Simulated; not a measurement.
Crystal: BiBrO.

```
CELL_PARAMETERS angstrom
3.91600 0.00000 0.00000
0.00000 3.91600 0.00000
0.00000 0.00000 8.07700
ATOMIC_POSITIONS crystal
Bi 0.50000 0.00000 0.84600
Bi 0.00000 0.50000 0.15400
Br 0.50000 0.00000 0.34700
Br 0.00000 0.50000 0.65300
O 0.50000 0.50000 0.00000
O 0.00000 0.00000 0.00000
```

Base run:

```yaml
Program: an electronic-structure code
Functional: r2SCAN
Potentials_or_basis: built-in PAW
Cutoff: "500 eV (not typed: the program's choice for these potentials)"
k_mesh: 7 × 7 × 4
Occupations: fermi-dirac, width 0.05 eV
Spin: no spin polarisation
```

Its results: band gap on the k mesh 2.56 eV, indirect (least direct gap 2.76 eV); pressure 1.5 GPa; largest force 0.090 eV/Å.

**Question.** The run is repeated on the same cell with these changes: functional from r2SCAN to LDA; cutoff from 500 eV (not typed: the program's choice for these potentials) to 420 eV (not typed: the program's choice for these potentials). What comes out?

**Answer.** Band gap on the k mesh 2.05 eV, indirect (least direct gap 2.21 eV); pressure -2.6 GPa; largest force 0.192 eV/Å.

r2SCAN gives the wider gap, since meta-GGAs in the generalised Kohn-Sham scheme recover part of the derivative discontinuity.

Caveats: spin-orbit coupling is left out, which as a rule narrows the gap of such compounds by several tenths of an eV; the PAW data sets come from PBE, with cores solved anew for the run's functional, which leaves a small shift of forces and pressure.

Wall-clock times with 6 atoms in the input: LDA band structure, 19 s; r2SCAN band structure, 25 s. They ran on 2 threads of Intel Xeon Platinum 8259CL (Skylake/Cascade Lake). Launch command: `dft run input.yaml --threads 2 --pin off --max-ram 5632MiB --backend cpu --events-out ev --progress --plain --runs-dir out`. Each time covers all that its run computed. The hosts were shared with other jobs. The program was a development build.
